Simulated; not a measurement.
Crystal: Mg5Se.

```
Se Mg
1.0
     5.42047   -1.72051    0.00000
     5.42047    1.72051    0.00000
    -2.39049    0.00000    7.55143
Se Mg
1 5
Cartesian
  4.6410 0.0000 5.3126
  1.4222 0.0000 5.0820
  9.2141 0.0000 3.4314
  6.4239 0.0000 2.2025
  3.4319 0.0000 0.7904
  -1.9870 0.0000 7.0939
```

The cell comes from a database or a generator and needn't be the stable form of this composition.

Base run:

```yaml
Program: an electronic-structure code
Functional: PBEsol
Potentials_or_basis: built-in PAW
Cutoff: 420 eV
Density_cutoff: 1680 eV
k_mesh: 8 × 8 × 4
Occupations: fermi-dirac, width 0.05 eV
Spin: no spin polarisation
```

Its results: band gap on the k mesh none (metal or under the smearing width); pressure -1.0 GPa; largest force 0.112 eV/Å.

Question: The run is repeated on the same cell with these changes: functional from PBEsol to LDA. What comes out?

Answer: Band gap on the k mesh none (metal or under the smearing width); pressure -2.3 GPa; largest force 0.165 eV/Å.

LDA binds more tightly than PBEsol, so the same cell stands under less pressure.

Caveats: the PAW data sets come from PBE, with cores solved anew for the run's functional, which leaves a small shift of forces and pressure.

Not every run made on this cell is shown here.

Wall time of the runs with 6 atoms in the input: PBEsol band structure, 43 s on 2 threads of Intel Xeon Platinum 8375C (Ice Lake); LDA band structure, 73 s on 2 threads of Arm Neoverse V2. Each time covers all that its run computed. The hosts were shared with other jobs. The program was a development build.
